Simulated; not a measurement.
Level of theory: DFT PBE, scalar-relativistic, plane waves, PAW. All cells share a 420 eV cutoff and Γ-centred k meshes spaced at most 0.3 Å⁻¹ (0.19 for metals, 2π included).

Temperature and zero-point effects are left out. Larger cells and other orderings weren't all tried, so the list isn't exhaustive. Spin–orbit coupling is left out. No run is spin-polarised.

Question: Which of these relaxed structures of KCaI₃ is the lowest in energy?
A. Space group Pm-3m (No. 221), cubic, a = 6.173 Å. Around K lie 12 I at 4.36 Å; Ca is coordinated by 6 I at 3.09 Å; around I lie 2 Ca at 3.09 Å.
B. Space group Cmcm (No. 63), orthorhombic, a = 4.616 Å, b = 15.466 Å, c = 11.762 Å. Around K lie 6 I at 3.54–3.73 Å and 2 I at 4.00 Å (next K at 4.62 Å); Ca is coordinated by 6 I at 3.15–3.17 Å; around I on Wyckoff site f (4 atoms of the primitive cell) lie 2 Ca at 3.17 Å (next K at 3.73 Å); around I on Wyckoff site c (2 atoms of the primitive cell) lie 2 Ca at 3.15 Å and 2 K at 3.54 Å.
C. Space group P6_3/mmc (No. 194), hexagonal, a = 8.415 Å, c = 7.636 Å. K has 6 I at 4.21 Å and 6 I at 4.50 Å (next Ca at 5.22 Å); around Ca lie 6 I at 3.12 Å and 2 Ca at 3.82 Å; I has 2 Ca at 3.12 Å.

Answer: B. The Cmcm (No. 63) one; the nearest of the others lies 60 meV/atom higher.

Timing: 7 of the runs behind this (PBE cell relaxation) took 10 s to 6.3 min of wall time each (median 46 s), on 1 to 4 threads of Arm Neoverse V1 or Intel Xeon 6975P-C (Granite Rapids), where recorded. Some hosts were shared with other jobs. The program was a development build.
